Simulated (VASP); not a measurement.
# Excitations by TDDFT: no orbital derivatives for the transition dipoles

LOPTICS writes the orbitals' derivatives to WAVEDER, and the transition dipoles are built from them.

Each of these inputs has this fault, where another one for the same material works.

| Material | Functional | What happens |
|---|---|---|
| InP, F-43m (no. 216) | DDH | stops |
| PbS, Fm-3m (no. 225) | PBE0 | stops |
| PtS₂, P-3m1 (no. 164) | PBE | stops |
| Si, Fd-3m (no. 227) | LDA | stops |
| BaS, Fm-3m (no. 225) | PBE | stops |
| NaF, Fm-3m (no. 225) | PBE | stops |
| ZnS, F-43m (no. 216) | LDA | stops |
| PbO, P4/nmm (no. 129) | LDA | stops |

VASP's message: «WAVEDER is missing or contains insufficient number of bands for this calculation, which will result in incorrect transitions and dielectric function. You should redo the groundstate calculation with LOPTICS = .TRUE. If you wish to proceed anyway, you can set IDIOT = 0».

The input for InP that works:

INCAR.step1:
```
  PREC = Accurate
  ENCUT = 280
  ISMEAR = 0
  SIGMA = 0.02
  EDIFF = 1E-8
  LASPH = True
  KPAR = 4
  LWAVE = False
  LCHARG = False
  LEPSILON = True
  LRPA = True
```

INCAR.step2:
```
  PREC = Accurate
  ENCUT = 280
  ISMEAR = 0
  SIGMA = 0.02
  EDIFF = 1E-5
  LASPH = True
  KPAR = 4
  LWAVE = True
  LCHARG = False
  NBANDS = 21
```

INCAR.step3:
```
  PREC = Accurate
  ENCUT = 280
  ISMEAR = 0
  SIGMA = 0.02
  EDIFF = 1E-7
  LASPH = True
  KPAR = 4
  LWAVE = True
  LCHARG = False
  LOPTICS = True
  ALGO = Normal
  NBANDS = 21
  NEDOS = 2000
  CSHIFT = 0.1
  GGA = PE
  LHFCALC = True
  LMODELHF = True
  AEXX = 0.0833
  HFSCREEN = 1.14
  ISTART = 1
  PRECFOCK = Fast
```

INCAR.step4:
```
  PREC = Accurate
  ENCUT = 280
  ISMEAR = 0
  SIGMA = 0.02
  EDIFF = 1E-7
  LASPH = True
  KPAR = 4
  LWAVE = False
  LCHARG = False
  ALGO = TDHF
  NBANDS = 21
  NBANDSO = 3
  NBANDSV = 4
  IBSE = 2
  NBSEEIG = 4
  LHARTREE = True
  LADDER = True
  LFXC = False
  ENCUTGW = 150
  GGA = PE
  LHFCALC = True
  LMODELHF = True
  AEXX = 0.0833
  HFSCREEN = 1.14
  PRECFOCK = Normal
  ANTIRES = 0
  OMEGAMAX = 25
  CSHIFT = 0.15
  NOMEGA = 1000
  ISTART = 1
```

KPOINTS.step1:
```
k-points
0
Gamma
  10 10 10
```

KPOINTS.step2:
```
Automatic mesh
0
Gamma
  4 4 4
  0 0 0
```

POSCAR:
```
InP
1.0
    0.0000000000      2.9305000000      2.9305000000
    2.9305000000      0.0000000000      2.9305000000
    2.9305000000      2.9305000000      0.0000000000
In P
1 1
Direct
    0.0000000000      0.0000000000      0.0000000000
    0.7500000000      0.7500000000      0.7500000000
```

Commands (each step's output is kept before the next begins):
```
cat potpaw_PBE.64/In_d_GW/POTCAR potpaw_PBE.64/P_GW/POTCAR > POTCAR
cp INCAR.step1 INCAR
cp KPOINTS.step1 KPOINTS
mpirun -np 4 vasp_std > vasp.out
rm WAVECAR CHG
cp INCAR.step2 INCAR
cp KPOINTS.step2 KPOINTS
mpirun -np 4 vasp_std > vasp.out
cp INCAR.step3 INCAR
mpirun -np 4 vasp_std > vasp.out
cp INCAR.step4 INCAR
mpirun -np 4 vasp_std > vasp.out
```

Changes against the working input:
```
(step 3)
- LOPTICS = True
```
